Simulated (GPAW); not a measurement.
Wanted: an ASE script for a GPAW 26.7.0 run.

- Task: single point
- Functional: LDA
- Potentials or basis: the program's PAW data sets (release 1.2.1) made for this functional
- Cutoff: 600 eV
- Basis: pw
- k mesh: 8 × 8 × 8
- Occupations: fermi-dirac, width 0.05 eV
- Spin: no spin polarisation
- Maxiter: 120
- Convergence: default

CaF3:

```
Ca F
1.0
    -1.89941    1.89941    3.22268
     1.89941   -1.89941    3.22268
     1.89941    1.89941   -3.22268
Ca F
1 3
Direct
  0.00000 0.00000 0.00000
  0.50000 0.50000 0.00000
  0.25000 0.75000 0.50000
  0.75000 0.25000 0.50000
```

The cell comes from a database or a generator and needn't be the stable form of this composition.

These files were run (other wordings do the same):

run.py

```python
from ase import Atoms
from ase.dft.bandgap import bandgap
from ase.io import write
from ase.units import GPa
from gpaw import GPAW, PW

atoms = Atoms(['Ca', 'F', 'F', 'F'],
              cell=[[-1.899407, 1.899407, 3.222683],
                    [1.899407, -1.899407, 3.222683],
                    [1.899407, 1.899407, -3.222683]],
              scaled_positions=[[0.0, 0.0, 0.0],
                                [0.5, 0.5, 0.0],
                                [0.25, 0.75, 0.5],
                                [0.75, 0.25, 0.5]],
              pbc=True)

calc = GPAW(mode=PW(600),
            xc='LDA',
            kpts={'size': (8, 8, 8), 'gamma': True},
            occupations={'name': 'fermi-dirac', 'width': 0.05},
            nbands=28,
            maxiter=120,
            txt='gpaw.txt')
atoms.calc = calc
energy = atoms.get_potential_energy()
forces = atoms.get_forces()
stress = atoms.get_stress()
calc.write('gs.gpw')
write('result.traj', atoms)
print(f'Energy: {energy:.6f} eV')
print('Forces (eV/A):')
print(forces.round(4))
print('Stress (GPa):', (stress / GPa).round(3))
print('Fermi level:', round(calc.get_fermi_level(), 4), 'eV')
print(f'Gap: {bandgap(calc)[0]:.4f} eV, direct: {bandgap(calc, direct=True)[0]:.4f} eV')
```

Potentials or basis: the program's PAW data sets (release 1.2.1) made for this functional, pw.

Launch:

```console
$ OMP_NUM_THREADS=1 python run.py
```

It gave:

* Pressure: -9.0 GPa
* Band gap on the k mesh: none (metal or under the smearing width)

Caveat: the cutoff is short for stress and forces, so pressures can be off by a GPa or more; an odd number of electrons without spin polarisation forces a metal; a magnetic or distorted state may lie lower.

Run time: 50 s on 1 thread of Arm Neoverse V2, with other jobs on the host, peak memory 0.2 GiB.
